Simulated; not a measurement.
**MnAu under changes of volume**

One of the cells (16.503 Å³/atom); the others are scaled copies at fixed shape and fractional positions:

```
Au Mn
1.0
     3.20776    0.00000    0.00000
     0.00000    3.20776    0.00000
     0.00000    0.00000    3.20776
Au Mn
1 1
Direct
  0.00000 0.00000 0.00000
  0.50000 0.50000 0.50000
```

The cell comes from a database or a generator and needn't be the stable form of this composition.

```yaml
Program: an electronic-structure code
Functional: LDA
Potentials_or_basis: built-in PAW
Cutoff: "420 eV (not typed: the program's choice for these potentials)"
k_mesh: 8 × 8 × 8
Occupations: fermi-dirac, width 0.05 eV
Spin: collinear spin, ferromagnetic start
Starting_moments: "[0.0, 4.0] μB"
```

```tsv
volume (Å³/atom)	energy over the lowest point (meV/atom)	pressure (GPa)	moment (μB per cell)
15.513	0.00	-4.9	3.85
15.843	13.22	-7.7	3.87
16.173	31.52	-9.9	3.91
16.503	53.96	-11.7	3.96
16.834	79.63	-13.1	4.03
17.164	?	?	?
17.494	138.60	-15.6	4.13
```

Q: What does the run at 17.164 Å³/atom give?

A: Energy over the lowest point 107.85 meV/atom; pressure -14.4 GPa; moment 4.08 μB per cell.

Worked out: A Birch-Murnaghan fit of order 3 (a polynomial in V^(-2/3)) to the other rows has no minimum within the range. It gives 108.08 meV/atom at 17.164 Å³/atom, against the run's 107.85, and -dE/dV = -14.3 GPa, against -14.4. A parabola through the other rows of the moment, of slope 0.182 μB per Å³/atom there, gives 4.07 μB, against the run's 4.08.

Energies are extrapolated to zero smearing.

Caveats: the PAW data sets come from PBE, with cores solved anew for the run's functional, which leaves a small shift of forces and pressure.

Time and hardware: 7 timed runs behind this (LDA single point; inputs of 2 atoms) needed 6.8 to 15 s of wall time each (median 8.9 s), on 2 threads of Intel Xeon at 2.5 GHz (Skylake/Cascade Lake). Launch command: `dft run input.yaml --threads 2 --pin off --max-ram 5632MiB --backend cpu --events-out ev --progress --plain --runs-dir out`. The hosts were shared, and the program was a development build.
